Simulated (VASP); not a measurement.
# CuO (Tenorite) under changes of volume

One of the cells (10.338 Å³/atom); the others are scaled copies at fixed shape and fractional positions:

```
Cu O
1.0
     2.35736   -1.72263    0.00000
     2.35736    1.72263    0.00000
    -0.85566    0.00000    5.09137
Cu O
2 2
Cartesian
  0.7509 -0.8613 2.5457
  1.1787 0.8613 0.0000
  1.7156 0.2811 3.8185
  2.1434 -0.2811 1.2728
```

* Program: VASP 6.6.1
* Functional: PBE
* Potentials or basis: VASP PAW PBE potentials, release 64 (Cu, O)
* Cutoff: 520 eV
* k mesh: 10 × 10 × 5
* Occupations: fermi-dirac, width 0.05 eV
* Spin: no spin polarisation

```csv
volume (Å³/atom),energy over the lowest point (meV/atom),pressure (GPa),largest force (eV/Å)
9.527,57.12,20.0,0.001
9.730,?,?,?
9.932,18.56,10.4,0.152
10.338,1.69,2.8,0.281
10.540,0.00,-0.5,0.337
10.743,2.21,-3.4,0.389
```

Task: What does the run at 9.730 Å³/atom give?

Result: Energy over the lowest point 34.82 meV/atom; pressure 14.9 GPa; largest force 0.079 eV/Å.

Worked out: A Birch-Murnaghan fit of order 3 (a polynomial in V^(-2/3)) to the other rows has its minimum at 10.52 Å³/atom with B0 = V·E''(V) = 160 GPa and B' = 4.8 at fixed shape and positions, which overstates the stiffness. It gives 34.77 meV/atom at 9.730 Å³/atom, against the run's 34.82, and -dE/dV = 15.2 GPa, against 14.9.

Energies are extrapolated to zero smearing.

Caveats: the run has no spin polarisation.

Time and hardware: 6 timed runs behind this (PBE equation of state; inputs of 4 atoms) took 51 to 58 s of wall time each (median 54 s), on one MPI rank of Intel Xeon 6975P-C (Granite Rapids). Launch command: `mpirun -np 1 vasp_std > vasp.out`. The hosts were shared with other jobs, which can slow a run.
